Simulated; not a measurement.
## TiRh: do energies and stresses tell the same story?

These are results of an electronic-structure code, DFT PBEsol, scalar-relativistic, plane waves, PAW, not measurements.

Plane waves to 420 eV, a k mesh through Γ of 14×14×12 on the computed 2-atom cell and Gaussian smearing (0.10 eV); no spin polarisation.

Relaxed cell: P4/mmm, a = 2.926 Å, b = 2.926 Å, c = 3.370 Å, α = 90.00°, β = 90.00°, γ = 90.00°, 2 atoms in the primitive cell. Whether it is the stable form of this composition wasn't checked.

Energies at zero smearing and pressures from the stress tensor, at volumes with shape and atoms relaxed:
| V (Å³/atom) | E − E(first) (meV/atom) | P (GPa) |
| --- | --- | --- |
| 13.565 | 0.00 | 14.87 |
| 13.998 | -28.87 | 6.84 |
| 14.430 | -37.72 | 0.01 |
| 14.863 | -29.54 | -5.80 |
| 15.296 | -6.90 | -10.73 |

Check P = −dE/dV between neighbouring volumes, and get the bulk modulus from the pressures alone.

With 1 eV/Å³ = 160.2 GPa:
```
middle V (Å³/atom)  −ΔE/ΔV (GPa) mean P (GPa)
            13.781        10.686        10.853
            14.214         3.274         3.423
            14.647        -3.026        -2.893
            15.080        -8.379        -8.263
```

The two differ by 0.17 GPa at most. The mean of two end pressures misses the average over a step by about ΔV² P″/12, up to 0.11 GPa here; with that taken off 0.06 GPa remains. The stress is the derivative of the free energy, not of the energy at zero smearing, and with free energies 0.00 GPa remains. Around V = 14.430 Å³/atom, the two neighbours give B = −V ΔP/ΔV = 14.430 × 12.63 / 0.866 = 210.6 GPa, against B0 = 209.7 GPa from the Birch–Murnaghan fit of the energies.

Cost: 6 runs of about 0.83 core-minutes in all, on AMD EPYC 9R45 (Zen 5) (shared hosts).